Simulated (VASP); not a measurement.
**AlGaP2 under changes of volume**

One of the cells (20.787 Å³/atom); the others are scaled copies at fixed shape and fractional positions:

```
CELL_PARAMETERS angstrom
3.89109 0.00000 0.00000
0.00000 3.89109 0.00000
0.00000 0.00000 5.49174
ATOMIC_POSITIONS crystal
Ga 0.00000 0.00000 0.00000
P 0.50000 0.00000 0.74961
P 0.00000 0.50000 0.25039
Al 0.50000 0.50000 0.50000
```

The cell comes from a database or a generator and needn't be the stable form of this composition.

```yaml
Program: VASP 6.6.1
Functional: PBE
Potentials_or_basis: VASP PAW PBE potentials, release 64 (Ga_d, P, Al)
Cutoff: 520 eV
k_mesh: 7 × 7 × 5
Occupations: fermi-dirac, width 0.05 eV
Spin: no spin polarisation
```

```csv
volume (Å³/atom),energy over the lowest point (meV/atom),pressure (GPa),gap on the mesh (eV),largest force (eV/Å)
19.157,?,?,?,?
19.564,22.85,5.9,1.56,0.043
19.972,10.41,3.9,1.60,0.050
20.787,0.00,0.3,1.66,0.064
21.195,1.09,-1.2,1.69,0.072
21.602,5.83,-2.5,1.69,0.079
```

Task: What does the run at 19.157 Å³/atom give?

Result: Energy over the lowest point 40.83 meV/atom; pressure 8.2 GPa; gap on the mesh 1.52 eV; largest force 0.036 eV/Å.

Worked out: A Birch-Murnaghan fit of order 3 (a polynomial in V^(-2/3)) to the other rows has its minimum at 20.88 Å³/atom with B0 = V·E''(V) = 80 GPa and B' = 4.2 at fixed shape and positions, which overstates the stiffness. It gives 40.77 meV/atom at 19.157 Å³/atom, against the run's 40.83, and -dE/dV = 8.2 GPa, against 8.2. A parabola through the other rows of the gap, of slope 2.72 eV per unit of ln V there, extrapolates to 1.51 eV, against the run's 1.52.

Energies are extrapolated to zero smearing.

Caveats: an odd mesh through Γ misses points on the zone boundary, where band edges often lie. Spin-orbit coupling on Ga is left out.

Run times: 6 timed runs behind this (PBE equation of state; inputs of 4 atoms) needed 22 to 28 s of wall time each (median 26 s), on one MPI rank of AMD EPYC 9R45 (Zen 5). Launch command: `mpirun -np 1 vasp_std > vasp.out`. The hosts were shared with other jobs.
